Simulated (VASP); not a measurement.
A run of VASP 6.6.1:

The input INCAR:

```
SYSTEM = NiO2
PREC = Accurate
ENCUT = 520
EDIFF = 1E-6
ISMEAR = 0
SIGMA = 0.05
LREAL = .False.
LASPH = .True.
NELM = 100
ALGO = Normal
ISIF = 2
LWAVE = .False.
LCHARG = .False.
ISPIN = 2
MAGMOM = -0.73 0 0
LORBIT = 11
LMAXMIX = 4
LDAU = .True.
LDAUTYPE = 2
LDAUL = 2 -1
LDAUU = 8 0
LDAUJ = 0 0
LDAUPRINT = 1
GGA = PE
```

KPOINTS

```
regular mesh
0
Gamma
  8 8 4
  0 0 0
```

POSCAR

```
NiO2
1.0
    2.4376995600     -1.4070497400      0.0000000000
    2.4376995600      1.4070497400      0.0000000000
   -1.6073197100      0.0000000000      4.5253091800
Ni O
1 2
Direct
    0.0000000000      0.0000000000      0.0000000000
    0.7380000000      0.7380000000      0.2310000000
    0.2620000000      0.2620000000      0.7690000000
```

Potentials or basis: VASP PAW PBE potentials, release 64 (Ni, O).

Run with:

```console
$ cat potpaw_PBE.64/Ni/POTCAR potpaw_PBE.64/O/POTCAR > POTCAR
$ mpirun -np 1 vasp_std > vasp.out
```

Hardware: 1 thread of Intel(R) Xeon(R) Platinum 8488C (Sapphire Rapids) (shared host).

Problem. Estimate the wall time of this run.

Solution. It took 60 s on 1 thread of Intel(R) Xeon(R) Platinum 8488C (Sapphire Rapids), with other jobs on the host, peak memory 0.2 GiB. Counts: scf iterations 23, k points 78.
